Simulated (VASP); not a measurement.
Wanted: the native input for a VASP 6.6.1 run.

```yaml
Task: single point
Functional: AM05
Potentials_or_basis: VASP PAW PBE potentials, release 64 (Ge_d, P)
Cutoff: 520 eV
k_mesh: 8 × 8 × 5
Occupations: fermi-dirac, width 0.02 eV
Spin: no spin polarisation
Further_INCAR_settings: ALGO = Normal; EDIFF = 1e-07; NBANDS = 27
```

The structure of GeP lies in GeP.cif:

```cif
data_GeP
_cell_length_a 3.53357307
_cell_length_b 3.53357307
_cell_length_c 5.71779080
_cell_angle_alpha 90.00000000
_cell_angle_beta 90.00000000
_cell_angle_gamma 90.00000000
_space_group_name_H-M_alt 'I4mm'
_space_group_name_Hall 'I 4 -2'
_space_group_IT_number 107
loop_
_space_group_symop_operation_xyz
'x,y,z'
'-y,x,z'
'-x,-y,z'
'y,-x,z'
'-x,y,z'
'y,x,z'
'x,-y,z'
'-y,-x,z'
'x+1/2,y+1/2,z+1/2'
'-y+1/2,x+1/2,z+1/2'
'-x+1/2,-y+1/2,z+1/2'
'y+1/2,-x+1/2,z+1/2'
'-x+1/2,y+1/2,z+1/2'
'y+1/2,x+1/2,z+1/2'
'x+1/2,-y+1/2,z+1/2'
'-y+1/2,-x+1/2,z+1/2'
loop_
_atom_site_label
_atom_site_type_symbol
_atom_site_symmetry_multiplicity
_atom_site_Wyckoff_symbol
_atom_site_fract_x
_atom_site_fract_y
_atom_site_fract_z
_atom_site_occupancy
Ge1 Ge 2 a 0.0000000000 0.0000000000 0.0052746600 1
P1 P 2 a 0.0000000000 0.0000000000 0.4217263400 1
```

The structure of GeP lies in POSCAR:

```
Ge P 
 1.0000000000000000
     3.5335730700000001    0.0000000000000000    0.0000000000000000
     0.0000000000000000    3.5335730700000001    0.0000000000000000
     0.0000000000000000    0.0000000000000000    5.7177908000000004
 Ge  P  
   2   2
Cartesian
  0.0000000000000000  0.0000000000000000  0.0301594024211280
  1.7667865350000000  1.7667865350000000  2.8890548024211280
  0.0000000000000000  0.0000000000000000  2.4113429869696721
  1.7667865350000000  1.7667865350000000  5.2702383869696723
```

The cell comes from a database or a generator and needn't be the stable form of this composition.

These files were run (other wordings do the same):

INCAR

```
SYSTEM = GeP
PREC = Accurate
ENCUT = 520
EDIFF = 1E-7
ISMEAR = -1
SIGMA = 0.02
LREAL = .False.
LASPH = .True.
NELM = 60
ALGO = Normal
ISIF = 2
LWAVE = .False.
LCHARG = .False.
GGA = AM
NBANDS = 27
```

KPOINTS

```
Automatic mesh
0
Gamma
  8 8 5
  0 0 0
```

Potentials or basis: VASP PAW PBE potentials, release 64 (Ge_d, P).

Run with:

```bash
$ ase convert -i cif -o vasp GeP.cif POSCAR
$ cat potpaw_PBE.64/Ge_d/POTCAR potpaw_PBE.64/P/POTCAR > POTCAR
$ mpirun -np 1 vasp_std > vasp.out
```

Results of the run:

```yaml
Pressure: -1.7 GPa
Largest_force: 0.152 eV/Å
Band_gap_on_the_k_mesh: none (metal or under the smearing width)
```

Caveat: the PAW data sets were made with another functional, which shifts forces and pressure a little.

It took 74 s on 1 thread of Intel(R) Xeon(R) Platinum 8488C (Sapphire Rapids), with other jobs on the host, peak memory 0.22 GiB.
